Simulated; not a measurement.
Crystal: AlIr.

```
Ir Al
1.0
     2.99455    0.00000    0.00000
     0.00000    2.99455    0.00000
     0.00000    0.00000    2.99455
Ir Al
1 1
Cartesian
  1.4973 1.4973 1.4973
  0.0000 0.0000 0.0000
```

The cell comes from a database or a generator and needn't be the stable form of this composition.

Base run:

* Program: an electronic-structure code
* Functional: r2SCAN
* Potentials or basis: all-electron LAPW, scalar-relativistic
* Cutoff: 247 eV (chosen from the basis error)
* Basis error allowed: 0.001 eV/atom
* k mesh: 9 × 9 × 9
* Occupations: fermi-dirac, width 0.05 eV
* Spin: no spin polarisation

Its results: pressure -0.4 GPa.

**Question.** The run is repeated on the same cell with these changes: functional from r2SCAN to LDA. What comes out?

**Answer.** Pressure -6.4 GPa.

Wall time of the runs with 2 atoms in the input: LDA band structure, 23 s; r2SCAN band structure, 29 s. They ran on one thread of Arm Neoverse N1. Each time covers all that its run computed. The hosts were shared, and the program was a development build.
